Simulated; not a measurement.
Here is a calculation.

File input.yaml:

```yaml
crystal:
  lattice:
    - [0.0, 2.9, 2.9]
    - [2.9, 0.0, 2.9]
    - [2.9, 2.9, 0.0]
  atoms:
    - { symbol: Sn, position: [0.5, 0.5, 0.5] }
    - { symbol: S, position: [0.0, 0.0, 0.0] }
kpoints:
  mp_grid: { grid: [8, 8, 8] }
scf:
  occupations: { method: fermi_dirac, width: 0.05 }
hamiltonian:
  xc: revpbe
  dispersion: d3bj
  pseudopotentials: { kind: all_electron, lapw: { basis_error: 0.001 } }
output:
  forces: true
  stress: true
relax:
  f_tol: 0.01
  max_steps: 60
  cell: {}
```

Potentials or basis: all-electron LAPW, scalar-relativistic.

Command:

```bash
$ dft run input.yaml --threads 1 --pin off --max-ram 3072MiB --backend cpu --events-out ev --progress --plain --runs-dir out
```

Task: What does it give for the relaxed cell?

Result: a = 4.061 Å, b = 4.061 Å, c = 4.061 Å, α = 60.00°, β = 60.00°, γ = 60.00°.

Task: Predict the relaxed volume.

Result: 23.68 Å³/atom.

The path:
```tsv
step	energy change (eV)	largest force (eV/Å)	volume (Å³)
1	0.0000	0.0000	48.78
2	-0.0059	0.0000	46.62
3	-0.0078	0.0000	47.35
4	-0.0078	0.0000	47.35
```

The revPBE+D3(BJ) cell relaxation behind this (2 atoms in its input) needed 14 s of wall time on one thread of Arm Neoverse V2, with a peak memory of 0.28 GiB. The host was shared, so the time is rough. The program was a development build.
